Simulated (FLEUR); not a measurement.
# TePb2S (R-3m) in FLEUR: a series of runs

Runs on TePb2S. Level: LDA. Tasks: band structure, equation of state.

Everything below comes from runs of FLEUR MaX-R8.1 (later development tree). Logs are shortened: lines on timing, memory, paths and dates and some standing lists are left out, and cuts for length are marked.

### 1 The crystal as given

Symmetry: R-3m, No. 166, trigonal system. Conventional cell: a = 4.444 Å, b = 4.444 Å, c = 21.780 Å, α = 90.00°, β = 90.00°, γ = 120.00°. Around Pb (site symmetry 3m) lie 3 S at 3.04 Å and 3 Te at 3.25 Å. Te (site symmetry -3m) is surrounded by 6 Pb at 3.25 Å. Around S (site symmetry -3m) lie 6 Pb at 3.04 Å.

The cell comes from a database or a generator and needn't be the stable form of this composition.

### 2 Band structure, LDA

inp.xml reads:

```xml
<?xml version="1.0" encoding="UTF-8" standalone="no"?>
<fleurInput fleurInputVersion="0.39">
   <comment>
      TePb2S                                                                                              
   </comment>
   <calculationSetup>
      <cutoffs Kmax="4.3" Gmax="13.3" GmaxXC="13.3" numbands="0"/>
      <scfLoop itmax="60" minDistance="0.00001" maxIterBroyd="15" imix="Anderson" alpha="0.05" precondParam="0.0" spinf="2.0" sdNocoIR="T"/>
      <coreElectrons ctail="T" frcor="F" kcrel="0" coretail_lmax="0"/>
      <xcFunctional name="vwn" relativisticCorrections="F"/>
      <magnetism jspins="1"/>
      <soc l_soc="F" theta="0.0" phi="0.0" spav="F"/>
      <expertModes spex="0" secvar="F"/>
      <geometryOptimization l_f="F" forcealpha="1.0" forcemix="BFGS" epsdisp="0.00001" epsforce="0.00001"/>
      <ldaU l_linMix="F" mixParam="0.05" spinf="1.0"/>
   </calculationSetup>
   <cell>
      <bzIntegration valenceElectrons="68.0" mode="hist" fermiSmearingEnergy="0.00183747">
         <kPointListSelection listName="default-1"/>
         <!-- k-points included here -->
         <xi:include xmlns:xi="http://www.w3.org/2001/XInclude" href="kpts.xml"> </xi:include>
      </bzIntegration>
      <!-- symmetry operations included here -->
      <xi:include xmlns:xi="http://www.w3.org/2001/XInclude" href="sym.xml"> </xi:include>
      <bulkLattice scale="1.0">
[... 53 lines left out ...]
         <lo type="SCLO" l="2" n="3" eDeriv="2"/>
         <lo type="SCLO" l="3" n="4" eDeriv="2"/>
      </species>
   </atomSpecies>
   <atomGroups>
      <atomGroup species="Lead (Pb)">
         <relPos label="                   1">.2582880000 .2582880000 .2582880000</relPos>
         <relPos label="                   2">-.2582880000 -.2582880000 -.2582880000</relPos>
         <force calculate="T" relaxXYZ="TTT"/>
      </atomGroup>
      <atomGroup species="Tellurium (Te)">
         <relPos label="                   3">1.000/2.000 1.000/2.000 1.000/2.000</relPos>
         <force calculate="T" relaxXYZ="TTT"/>
      </atomGroup>
      <atomGroup species="Sulfur (S)">
         <relPos label="                   4">.0000000000 .0000000000 .0000000000</relPos>
         <force calculate="T" relaxXYZ="TTT"/>
      </atomGroup>
   </atomGroups>
   <output dos="F" band="F" slice="F">
      <checks vchk="F" cdinf="F"/>
      <bandDOS minEnergy="-.5*Htr" maxEnergy="0.5*Htr" sigma="0.015" storeEVData="T"/>
      <vacuumDOS vacdos="F" integ="F" star="F" nstars="0" locx1="0.0" locy1="0.0" locx2="0.0" locy2="0.0" nstm="0" tworkf="0.0"/>
      <unfoldingBand unfoldBand="F" supercellX="1" supercellY="1" supercellZ="1"/>
      <plotting iplot="0" polar="F">
         <plot TwoD="T" vec1="  1.0  0.0  0.0" vec2="  0.0  1.0  0.0" vec3="  0.0  0.0  1.0" zero="  0.0  0.0  0.0" file="plot"/>
      </plotting>
      <chargeDensitySlicing numkpt="0" minEigenval="0.0" maxEigenval="0.0" nnne="0" pallst="F"/>
      <specialOutput eonly="F"/>
      <moessbauerParams electricFieldGradient="T" isomerShift="T" coreHyperfine="T" valenceHyperfine="T"/>
      <magneticCircularDichroism mcd="F" energyLo="-10.0" energyUp="0.0"/>
   </output>
  <!-- We include the file relax.xml here to enable relaxations (see documentation) -->
  <xi:include xmlns:xi="http://www.w3.org/2001/XInclude" href="relax.xml"> <xi:fallback/> </xi:include>
</fleurInput>
```

crystal.txt reads:

```
TePb2S
&input cartesian=F /
2.2219760738  1.2828584843  7.2598916063
-2.2219760738  1.2828584843  7.2598916063
0.0000000000  -2.5657169687  7.2598916063
1.8897261246
1.0 1.0 1.0

4
82 0.2582880000  0.2582880000  0.2582880000
82 0.7417120000  0.7417120000  0.7417120000
52 0.5000000000  0.5000000000  0.5000000000
16 0.0000000000  0.0000000000  0.0000000000

&kpt div1=7 div2=7 div3=7 gamma=T /
```

inp.xml (bands) reads:

```
<?xml version="1.0" encoding="UTF-8" standalone="no"?>
<fleurInput fleurInputVersion="0.39">
   <comment>
      TePb2S                                                                                              
   </comment>
   <calculationSetup>
      <cutoffs Kmax="4.3" Gmax="13.3" GmaxXC="13.3" numbands="0"/>
      <scfLoop itmax="60" minDistance="0.00001" maxIterBroyd="15" imix="Anderson" alpha="0.05" precondParam="0.0" spinf="2.0" sdNocoIR="T"/>
      <coreElectrons ctail="T" frcor="F" kcrel="0" coretail_lmax="0"/>
      <xcFunctional name="vwn" relativisticCorrections="F"/>
      <magnetism jspins="1"/>
      <soc l_soc="F" theta="0.0" phi="0.0" spav="F"/>
      <expertModes spex="0" secvar="F"/>
      <geometryOptimization l_f="F" forcealpha="1.0" forcemix="BFGS" epsdisp="0.00001" epsforce="0.00001"/>
      <ldaU l_linMix="F" mixParam="0.05" spinf="1.0"/>
   </calculationSetup>
   <cell>
      <bzIntegration valenceElectrons="68.0" mode="hist" fermiSmearingEnergy="0.00183747">
         <kPointListSelection listName="path-1"/>
         <!-- k-points included here -->
         <xi:include xmlns:xi="http://www.w3.org/2001/XInclude" href="kpts.xml"> </xi:include>
      </bzIntegration>
      <!-- symmetry operations included here -->
      <xi:include xmlns:xi="http://www.w3.org/2001/XInclude" href="sym.xml"> </xi:include>
[... 54 lines left out ...]
         <lo type="SCLO" l="2" n="3" eDeriv="2"/>
         <lo type="SCLO" l="3" n="4" eDeriv="2"/>
      </species>
   </atomSpecies>
   <atomGroups>
      <atomGroup species="Lead (Pb)">
         <relPos label="                   1">.2582880000 .2582880000 .2582880000</relPos>
         <relPos label="                   2">-.2582880000 -.2582880000 -.2582880000</relPos>
         <force calculate="T" relaxXYZ="TTT"/>
      </atomGroup>
      <atomGroup species="Tellurium (Te)">
         <relPos label="                   3">1.000/2.000 1.000/2.000 1.000/2.000</relPos>
         <force calculate="T" relaxXYZ="TTT"/>
      </atomGroup>
      <atomGroup species="Sulfur (S)">
         <relPos label="                   4">.0000000000 .0000000000 .0000000000</relPos>
         <force calculate="T" relaxXYZ="TTT"/>
      </atomGroup>
   </atomGroups>
   <output dos="F" band="T" slice="F">
      <checks vchk="F" cdinf="F"/>
      <bandDOS minEnergy="-.5*Htr" maxEnergy="0.5*Htr" sigma="0.015" storeEVData="T"/>
      <vacuumDOS vacdos="F" integ="F" star="F" nstars="0" locx1="0.0" locy1="0.0" locx2="0.0" locy2="0.0" nstm="0" tworkf="0.0"/>
      <unfoldingBand unfoldBand="F" supercellX="1" supercellY="1" supercellZ="1"/>
      <plotting iplot="0" polar="F">
         <plot TwoD="T" vec1="  1.0  0.0  0.0" vec2="  0.0  1.0  0.0" vec3="  0.0  0.0  1.0" zero="  0.0  0.0  0.0" file="plot"/>
      </plotting>
      <chargeDensitySlicing numkpt="0" minEigenval="0.0" maxEigenval="0.0" nnne="0" pallst="F"/>
      <specialOutput eonly="F"/>
      <moessbauerParams electricFieldGradient="T" isomerShift="T" coreHyperfine="T" valenceHyperfine="T"/>
      <magneticCircularDichroism mcd="F" energyLo="-10.0" energyUp="0.0"/>
   </output>
  <!-- We include the file relax.xml here to enable relaxations (see documentation) -->
  <xi:include xmlns:xi="http://www.w3.org/2001/XInclude" href="relax.xml"> <xi:fallback/> </xi:include>
</fleurInput>
```

Potentials or basis: all-electron, FLAPW.

The run is started by

```bash
> inpgen -f crystal.txt -profile fastHighL
> # inp.xml edited to the form shown
> fleur_MPI
> fleur_MPI   # second run, on inp.xml (bands)
```

The program printed:

```text
Welcome to FLEUR        (www.flapw.de)
      MaX-Release 8.1          (www.max-centre.eu)

 ========== k-point set info ==========
 Selected k-point list: default-1
 k-point list type: mesh
 7 x 7 x 7
 Number of k points: 44

 ------------Calculation Setup---------------------------
 Number of MPI-tasks      :            1
 Number of PE/node        :            1
 Number of OMP-threads    :            1
 Most efficient MPI parallelization for:
           1           2           4          11          22          44
 Additional eigenvalue parallelization possible
 Number of basis functions:         1303
 Approximate size of matrices (H+S) per k-point:         0.025 GB
 --------------------------------------------------------
 Iteration:     1   Distance:       9.45943586 me/bohr^3
 Iteration:     2   Distance:       8.68563323 me/bohr^3
 Iteration:     3   Distance:       4.79189130 me/bohr^3
 Iteration:     4   Distance:       3.21011828 me/bohr^3
 Iteration:     5   Distance:       1.20302638 me/bohr^3
 Iteration:     6   Distance:       0.49539620 me/bohr^3
 Iteration:     7   Distance:       0.42073820 me/bohr^3
 Iteration:     8   Distance:       0.06760045 me/bohr^3
 Iteration:     9   Distance:       0.04312154 me/bohr^3
 Iteration:    10   Distance:       0.01226369 me/bohr^3
 Iteration:    11   Distance:       0.00311080 me/bohr^3
 Iteration:    12   Distance:       0.00253753 me/bohr^3
 Iteration:    13   Distance:       0.00029342 me/bohr^3
 Iteration:    14   Distance:       0.00032516 me/bohr^3
 Iteration:    15   Distance:       0.00024186 me/bohr^3
 Iteration:    16   Distance:       0.00019351 me/bohr^3
 Iteration:    17   Distance:       0.00005196 me/bohr^3
 Iteration:    18   Distance:       0.00002390 me/bohr^3
 Iteration:    19   Distance:       0.00000894 me/bohr^3

 ********************************************************************
 Run finished successfully
 Stop message:
   all done
 ********************************************************************
```

Wall time 7.8 min (1 thread of Intel Xeon 6975P-C (Granite Rapids), shared host); peak memory 0.17 GiB.

What came out:

```
Free energy                                           : -1333995.0712 eV
Band gap on the k mesh                                : 0.65 eV, direct
Band gap along the path                               : 0.54 eV, indirect (least direct gap 0.57 eV)
Valence electrons inside the program's atomic spheres : Pb 17.90; Te 20.14; S 4.61 (radii Pb 2.66, Te 2.66, S 2.28 bohr)
```

Levels at the corners of the path, in eV from the valence-band top:
| point | band 30 | band 31 | band 32 | band 33 | band 34 | band 35 | band 36 | band 37 | band 38 | band 39 |
| --- | --- | --- | --- | --- | --- | --- | --- | --- | --- | --- |
| Γ | -1.84 | -1.48 | -0.60 | -0.60 | 0.00 | 0.65 | 1.63 | 1.63 | 4.46 | 4.46 |
| L | -3.00 | -2.57 | -1.93 | -1.84 | -1.67 | 3.01 | 3.05 | 3.39 | 3.53 | 3.74 |
| B1 | -3.58 | -2.62 | -2.25 | -1.25 | -1.23 | 2.20 | 2.47 | 3.12 | 4.06 | 4.60 |
| B | -3.58 | -2.62 | -2.25 | -1.25 | -1.23 | 2.20 | 2.47 | 3.12 | 4.06 | 4.60 |
| Z | -1.84 | -0.97 | -0.81 | -0.72 | -0.72 | 2.20 | 2.50 | 2.63 | 2.63 | 3.01 |
| Γ | -1.84 | -1.48 | -0.60 | -0.60 | 0.00 | 0.65 | 1.63 | 1.63 | 4.46 | 4.46 |
| X | -3.20 | -2.99 | -2.00 | -1.72 | -0.59 | 1.64 | 2.72 | 3.12 | 4.13 | 4.61 |
| Q | -3.20 | -2.99 | -2.00 | -1.72 | -0.59 | 1.64 | 2.72 | 3.12 | 4.13 | 4.61 |
| F | -2.88 | -2.76 | -1.07 | -0.93 | -0.03 | 0.54 | 1.67 | 1.71 | 3.75 | 5.16 |
| P1 | -2.82 | -2.67 | -1.69 | -1.09 | -0.53 | 1.07 | 1.96 | 2.41 | 3.83 | 5.08 |
| Z | -1.84 | -0.97 | -0.81 | -0.72 | -0.72 | 2.20 | 2.50 | 2.63 | 2.63 | 3.01 |
| L | -3.00 | -2.57 | -1.93 | -1.84 | -1.67 | 3.01 | 3.05 | 3.39 | 3.53 | 3.74 |
| P | -2.82 | -2.67 | -1.69 | -1.09 | -0.53 | 1.07 | 1.96 | 2.41 | 3.83 | 5.08 |

Core levels (eV from the Fermi level):
```csv
atom,levels
1 Pb,"1s1/2 -87909.9, 2s1/2 -15708.3, 2p1/2 -15088.0, 2p3/2 -12900.2, 3s1/2 -3767.0, 3p1/2 -3486.7, 3p3/2 -2998.7, 4s1/2 -849.0, 3d3/2 -2536.9, 3d5/2 -2433.0, 4p1/2 -727.7, 4p3/2 -608.0, 4d3/2 -410.3, 4d5/2 -388.0, 4f5/2 -131.7, 4f7/2 -126.6, 5s1/2 -139.8"
2 Pb,"1s1/2 -87909.9, 2s1/2 -15708.3, 2p1/2 -15088.0, 2p3/2 -12900.2, 3s1/2 -3767.0, 3p1/2 -3486.7, 3p3/2 -2998.7, 4s1/2 -849.0, 3d3/2 -2536.9, 3d5/2 -2433.0, 4p1/2 -727.7, 4p3/2 -608.0, 4d3/2 -410.3, 4d5/2 -388.0, 4f5/2 -131.7, 4f7/2 -126.6, 5s1/2 -139.8"
3 Te,"1s1/2 -31566.3, 2s1/2 -4835.7, 2p1/2 -4532.8, 2p3/2 -4258.6, 3s1/2 -957.6, 3p1/2 -832.8, 3p3/2 -781.7, 4s1/2 -158.4, 3d3/2 -560.7, 3d5/2 -550.0"
4 S,"1s1/2 -2390.4, 2s1/2 -204.3, 2p1/2 -150.9, 2p3/2 -149.6"
```

Caveat: spin-orbit coupling is left out, which as a rule narrows the gap of such compounds by several tenths of an eV; the mesh misses the band edges, which the band path finds closer together.

(Part 1 of 2 ends here.)
